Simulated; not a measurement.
## Donors, acceptors and traps in AlGaP₂ (P-4m2)

Plane-wave DFT, PBE, scalar-relativistic PAW potentials, cutoff 420 eV, no spin-orbit coupling; collinear spin where a cell may carry moments. Host AlGaP₂ (P-4m2)*, Kohn–Sham gap 1.63 eV. Supercells of the given numbers of host atoms, atoms relaxed at the host's cell, one site and start each; cells this small leave errors of tenths of an eV. Charged cells carry image-charge and alignment terms; levels count from the valence band top. A star marks a structure that wasn't matched here to a measured phase, so it may never have been made and needn't be stable; unstarred phases aren't always the most stable ones.

| defect | host atoms | levels between neighbouring charges (eV) |
| --- | --- | --- |
| Al on a Ga site (a) | 32 | (+1/0) under the valence top, (0/-1) over the conduction bottom |
| P on an Al site (c) | 32 | (+2/+1) 0.72, (+1/0) 1.03 |
| P on a Ga site (a) | 32 | (+2/+1) 0.55, (+1/0) 0.91 |
| Sc on an Al site (c) | 32 | (+1/0) under the valence top, (0/-1) over the conduction bottom |
| Si on a P site (g) | 32 | (+1/0) under the valence top, (0/-1) 0.14 |

Which charge does each defect take with the Fermi level 0.1 eV inside either band edge, and what does it do to the carriers?

A charge q is lowest where E(q) + qE_F is least, so a level marks the Fermi energy at which two charges cost the same; where a level to a lower charge lies under the one before it, the charge between is skipped.
- Al on a Ga site (a): 0 near the valence top, 0 near the conduction bottom; neutral across this gap.
- P on an Al site (c): +2 near the valence top, 0 near the conduction bottom; deep donor (partly filled band).
- P on a Ga site (a): +2 near the valence top, 0 near the conduction bottom; deep donor (partly filled band).
- Sc on an Al site (c): 0 near the valence top, 0 near the conduction bottom; neutral across this gap.
- Si on a P site (g): 0 near the valence top, -1 near the conduction bottom; acceptor with its level within 0.2 eV of the valence band or below it (partly filled band).

Where marked, a charge state leaves a partly filled band, of the host or of a defect level that is degenerate or spread by the small cell, so the level is doubtful. Only the charges computed compete, so others of either sign may be missing and a defect may be amphoteric. A level outside the gap means that the carrier costs less in a host band than on the defect. Shallow levels can't be resolved in cells this small, and a functional that widens the gap moves the band edges away from deep levels, so a level near an edge here may be deep in the real crystal.

Cost: about 100 core-minutes for the runs cited, on Intel Xeon Platinum 8488C (Sapphire Rapids), Arm Neoverse V1, AMD EPYC 9R45 (Zen 5) and other processors (shared hosts).